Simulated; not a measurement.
The calculation used DFT r2SCAN, scalar-relativistic, plane waves, PAW.

Structure of YHg:

```xyz
2
Lattice="3.7046 0.0000 0.0000 0.0000 3.7046 0.0000 0.0000 0.0000 3.7046" Properties=species:S:1:pos:R:3 pbc="T T T"
Y     1.8523    1.8523    1.8523
Hg    0.0000    0.0000    0.0000
```

Cutoff 500 eV; k points 12×12×12 on the computed 2-atom cell (Γ-centred); Gaussian smearing, width 0.10 eV; no spin polarisation.

Levels along Γ–X–M–Γ–R–X | R–M, in eV from the Fermi level, sorted by energy at each point. Points in fractions of the primitive reciprocal vectors: Γ (0.000 0.000 0.000), X (0.000 0.500 0.000), M (0.500 0.500 0.000), R (0.500 0.500 0.500).
```csv
point,"k (1/Å, with 2π)",band 13,band 14,band 15,band 16,band 17,band 18,band 19
Γ,0.000,-7.58,-7.58,0.39,0.39,3.93,3.93,3.93
-,0.121,-7.58,-7.57,0.35,0.38,3.39,3.39,3.91
-,0.242,-7.60,-7.57,0.15,0.35,2.74,2.74,3.56
-,0.363,-7.63,-7.55,-0.40,0.30,2.17,2.17,3.33
-,0.485,-7.54,-7.11,-1.29,0.26,1.70,1.70,3.56
-,0.606,-7.53,-6.47,-2.30,0.21,1.36,1.36,3.73
-,0.727,-7.52,-5.77,-3.25,0.18,1.16,1.16,3.69
X,0.848,-7.52,-5.36,-3.75,0.17,1.09,1.09,3.68
-,0.969,-7.53,-5.35,-3.65,0.23,1.03,1.16,3.64
-,1.090,-7.58,-5.33,-3.34,0.42,0.84,1.37,3.52
-,1.212,-7.58,-5.27,-2.87,0.54,0.67,1.70,3.36
-,1.333,-7.42,-5.17,-2.29,0.15,0.91,2.10,3.21
-,1.454,-7.29,-5.02,-1.65,-0.28,0.98,2.51,3.08
-,1.575,-7.20,-4.87,-1.05,-0.62,0.83,2.83,2.99
M,1.696,-7.17,-4.80,-0.75,-0.75,0.68,2.96,2.96
-,1.867,-7.23,-4.95,-1.08,-0.68,0.94,2.75,3.00
-,2.039,-7.38,-5.44,-1.34,-0.48,1.14,2.33,3.10
-,2.210,-7.60,-6.21,-1.07,-0.23,1.10,2.03,3.25
-,2.381,-7.59,-7.02,-0.39,0.01,1.13,2.05,3.46
-,2.553,-7.57,-7.56,0.18,0.21,1.68,2.43,3.68
-,2.724,-7.59,-7.57,0.34,0.35,2.90,3.15,3.86
Γ,2.895,-7.58,-7.58,0.39,0.39,3.93,3.93,3.93
-,3.105,-7.60,-7.57,0.34,0.34,2.51,3.33,3.33
-,3.315,-7.65,-7.39,0.23,0.23,1.19,2.54,2.54
-,3.525,-7.73,-6.60,0.00,0.00,0.69,2.02,2.02
-,3.735,-7.58,-5.65,-0.60,-0.60,1.04,2.21,2.21
-,3.945,-7.38,-4.66,-1.35,-1.35,1.25,2.97,2.97
-,4.154,-7.22,-3.52,-1.92,-1.92,-0.35,4.04,4.04
R,4.364,-7.15,-2.13,-2.13,-2.13,-2.07,4.98,4.98
-,4.535,-7.18,-3.27,-2.03,-1.97,-0.67,4.08,4.34
-,4.707,-7.25,-4.16,-1.85,-1.52,0.96,3.03,3.30
-,4.878,-7.37,-4.76,-1.89,-0.89,2.09,2.56,2.72
-,5.050,-7.52,-5.11,-2.35,-0.18,1.30,2.50,2.82
-,5.221,-7.62,-5.28,-3.01,0.46,0.69,1.80,3.26
-,5.392,-7.55,-5.34,-3.54,0.30,0.92,1.28,3.58
X,5.564,-7.52,-5.36,-3.75,0.17,1.09,1.09,3.68
R,5.564,-7.15,-2.13,-2.13,-2.13,-2.07,4.98,4.98
-,5.685,-7.15,-2.94,-2.08,-2.08,-1.10,4.22,4.97
-,5.806,-7.16,-3.60,-1.92,-1.92,0.03,3.24,4.95
-,5.927,-7.16,-4.09,-1.69,-1.69,1.27,2.35,4.47
-,6.048,-7.16,-4.43,-1.39,-1.39,1.63,2.57,3.92
-,6.169,-7.17,-4.65,-1.09,-1.09,1.11,3.44,3.44
-,6.290,-7.17,-4.76,-0.85,-0.85,0.79,3.09,3.09
M,6.412,-7.17,-4.80,-0.75,-0.75,0.68,2.96,2.96
```

Spin-orbit coupling is left out, which matters for the bands of heavy elements.

Cost: 1 run of about 0.7 core-minutes, on Arm Neoverse V1 (shared hosts).